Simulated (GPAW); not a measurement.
Runs of GPAW 26.7.0 on SiC (Moissanite 3C). It takes space group F-43m (No. 216, cubic). Conventional cell: a = 4.358 Å, b = 4.358 Å, c = 4.358 Å, α = 90.00°, β = 90.00°, γ = 90.00°. Si (site symmetry -43m) is surrounded by 4 C at 1.89 Å. C (site symmetry -43m) is surrounded by 4 Si at 1.89 Å. 

| task | level | potentials or basis | k mesh | cutoff (eV) | maxiter | band path | band points | eigensolver | mesh quality | gap on the mesh (eV) | pressure (GPa) |
| --- | --- | --- | --- | --- | --- | --- | --- | --- | --- | --- | --- |
| band structure | LDA | PAW data sets generated in the run's folder for this functional, pw | 10 × 10 × 10 | 800 | 150 | GXWKGLUWLK,UX | 100 | - | not flagged | (b) | -3.3 |
| band structure | PBEint | PAW data sets generated in the run's folder for this functional, pw | 10 × 10 × 10 | 800 | 150 | GXWKGLUWLK,UX | 80 | - | not flagged | 1.21 | (a) |
| single point | YS-PBE0 | GPAW PAW data sets (gpaw-data 1.2.1), pw | 5 × 5 × 5 | 600 | 60 | - | - | - | coarse | 3.08 | - |
| band structure | TPSS | GPAW PAW data sets (gpaw-data 1.2.1), pw | 10 × 10 × 10 | 800 | 150 | GXWKGLUWLK,UX | 80 | davidson | not flagged | 1.32 | 2.7 |
| band structure | C09-vdW | GPAW PAW data sets (gpaw-data 1.2.1), pw | 10 × 10 × 10 | 800 | 150 | GXWKGLUWLK,UX | 100 | - | not flagged | (c) | - |

Alike in all rows: no spin polarisation; cell as given; smearing fermi-dirac 0.05 eV.

Task: Fill in the values left out.

Result: (a) 2.6; (b) 1.31; (c) 1.33.

Caveats: some runs use coarse meshes; the PAW data sets were made with another functional, which shifts forces and pressure a little (some runs); an odd mesh through Γ misses points on the zone boundary, where band edges often lie (some runs).

Wall time of the runs with 2 atoms in the input: PBEint band structure, 22 s; LDA band structure, 25 s; C09-vdW band structure, 38 s; TPSS band structure, 1.9 min; YS-PBE0 single point, 25 min. They ran on one thread of Intel Xeon Platinum 8488C (Sapphire Rapids). Each time covers all that its run computed. The hosts were shared with other jobs, which can slow a run.
